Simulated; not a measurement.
ZnS: a jump of Ag

Computed with DFT PBE, scalar-relativistic, plane waves, PAW. Run with 420 eV cutoff, 2×2×2 k-mesh, Gaussian smearing of 0.02 eV, no spin polarisation.

Host crystal, relaxed:

```cif
data_structure
_symmetry_space_group_name_H-M 'P 1'
_symmetry_Int_Tables_number 1
_cell_length_a 3.8483
_cell_length_b 3.8483
_cell_length_c 3.8483
_cell_angle_alpha 60.000
_cell_angle_beta 60.000
_cell_angle_gamma 60.000
_cell_volume 40.30
loop_
_atom_site_label
_atom_site_type_symbol
_atom_site_fract_x
_atom_site_fract_y
_atom_site_fract_z
_atom_site_occupancy
Zn1 Zn 0.00000 0.00000 0.00000 1
S1 S 0.25000 0.25000 0.25000 1
```

In a supercell of 16 host sites with charge +1, interstitial Ag hops to an equivalent place, moving 3.62 Å between the relaxed ends. Climbing-image nudged elastic band at fixed cell with images 0 (start) to 6 (end), the path measured over all atoms, converged to 0.05 eV/Å; the order of the saddle wasn't checked, and the small cell leaves errors of about a tenth of an eV.

Supercell rows in host cell vectors: 0 2 0; 0 2 -2; -2 2 0. Ag was set at (0.500, 0.500, 0.500) of the host cell.

At the relaxed start Ag has 2 S at 2.44 Å, 1 S at 2.45 Å, 1 S at 2.48 Å, 1 Zn at 2.75 Å, 2 Zn at 2.78 Å, 2 Zn at 2.86 Å, 1 Zn at 2.90 Å.

(1) What barrier does the band give, and what surrounds the atom at the top?

Answers

(1) 0.08 eV at image 2, where Ag has 2 S at 2.46 Å, 1 S at 2.47 Å, 1 Zn at 2.49 Å, 2 Zn at 2.50 Å, 1 Zn at 2.92 Å.

Run time: a run of the PBE path search behind this (17 atoms in its input) took 5.4 min on 4 threads of AMD EPYC 7B13 (Zen 3), with a peak memory of 2.1 GiB. Command: `dft run input.yaml --threads 4 --pin off --max-ram 8192MiB --backend cpu --events-out ev --progress --plain --runs-dir out`. The machine was shared, so the time is rough. The program was a development build.
